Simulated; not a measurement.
# CdAg: two-dimensional strain map

All numbers below come from an electronic-structure code, DFT PBE, scalar-relativistic, plane waves, PAW. Settings: plane waves to 420 eV, k-mesh 14×14×14 (Γ-centred), Gaussian smearing 0.15 eV. No spin polarisation. Energies are free energies at this smearing, counted from the undisturbed cell; pressure is positive in compression.

Zero of the scan (as given, not relaxed at this level; it stands at 4.3 GPa, and it needn't be the usual structure):

```xyz
2
Lattice="3.3300 0.0000 0.0000 0.0000 3.3300 0.0000 0.0000 0.0000 3.3300" Properties=species:S:1:pos:R:3 pbc="T T T"
Cd    1.6650    1.6650    1.6650
Ag    0.0000    0.0000    0.0000
```

The cell is strained by p along both x and y and by q along z, fractional coordinates fixed. Points are written (p, q).

Energy above the undisturbed cell in meV/atom (a dash: not computed):

```
 p \ q  -0.050  -0.025  0.000  0.025  0.050
-0.050   230.2   166.7  115.5   74.4      ?
-0.025       ?       –      ?      –      ?
 0.000    42.1    16.4    0.0   -9.0  -12.4
 0.050    -7.6       –   -1.5      –   26.0
```

(1) Fill in the withheld energies.

Answers

(1) (-0.050, 0.050): 43.4; (-0.025, -0.050): 114.5; (-0.025, 0.000): 39.8; (-0.025, 0.050): 0.1.

Run times: 16 of the runs behind this (PBE single point; inputs of 2 atoms) took 1.9 to 5.6 s of wall time each (median 4.4 s), on one thread (processor not recorded). The program was a development build.
